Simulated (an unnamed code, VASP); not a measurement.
Given: the input of a run of the unnamed code on GaAs.

input.yaml

```yaml
crystal:
  lattice:
    - [-2.4944614054, 2.6491330112, 1.4946666177]
    - [2.4944614054, -2.6491330112, 1.4946666177]
    - [2.4944614054, 2.6491330112, -1.4946666177]
  atoms:
    - { symbol: As, position: [0.952416, 0.952416, 0.0] }
    - { symbol: Ga, position: [0.602063, 0.102063, 0.5] }
hamiltonian:
  xc: pbe
  pseudopotentials: { kind: paw }
kpoints:
  mp_grid: { grid: [10, 10, 10] }
scf:
  occupations: { method: fermi_dirac, width: 0.05 }
output:
  forces: true
  stress: true
  eigenvalues: true
```

Potentials or basis: unnamed-code PAW.

Run with:

```bash
$ dft run input.yaml --threads 2 --pin off --max-ram 5120MiB --backend cpu --events-out ev --progress --plain --runs-dir out
```

Problem. Set up the same calculation for VASP 6.6.1. Potentials there: VASP PAW PBE potentials, release 64 (As, Ga_d).

Solution. As run (the cutoff follows the program's own potentials):

INCAR

```
PREC = Accurate
ENCUT = 520
EDIFF = 1E-7
ISMEAR = -1
SIGMA = 0.05
LREAL = F
LASPH = T
NELM = 100
ALGO = Normal
ISIF = 2
LWAVE = F
LCHARG = F
GGA = PE
NBANDS = 16
```

Contents of KPOINTS:

```
Automatic mesh
0
Gamma
  10 10 10
```

The input POSCAR:

```
GaAs
1.0
   -2.4944614054      2.6491330112      1.4946666177
    2.4944614054     -2.6491330112      1.4946666177
    2.4944614054      2.6491330112     -1.4946666177
As Ga
1 1
Direct
    0.9524160000      0.9524160000      0.0000000000
    0.6020630000      0.1020630000      0.5000000000
```

Potentials or basis: VASP PAW PBE potentials, release 64 (As, Ga_d).

Run with:

```console
$ cat potpaw_PBE.64/As/POTCAR potpaw_PBE.64/Ga_d/POTCAR > POTCAR
$ mpirun -np 1 vasp_std > vasp.out
```

Both were run:

|  | VASP | unnamed code | unnamed code less VASP |
| --- | --- | --- | --- |
| gap on the k mesh at the Fermi level (eV) | none | none | - |
| pressure (GPa) | -1.2 | -1.4 | -0.14 |
| largest component of the traceless stress (GPa) | 0.69 | 0.72 | +0.034 |
| rms of the force components (eV/Å) | 0.009 | 0.010 | +0.0012 |

Atom by atom the forces differ by 0.001 eV/Å (rms over components). A gap of «none» marks a metal or a gap that the smearing closes. The two sets of potentials don't hold the same shells in valence.

How long it took:

- unnamed code: 5 s of wall time on 2 threads of an Arm Neoverse V2, started by `dft run input.yaml --threads 2 --pin off --max-ram 5120MiB --backend cpu --events-out ev --progress --plain --runs-dir out`.

Each time is that of a single run on a host shared with other jobs, which can slow it. A run may also have computed things that aren't shown. The unnamed code was a development build.
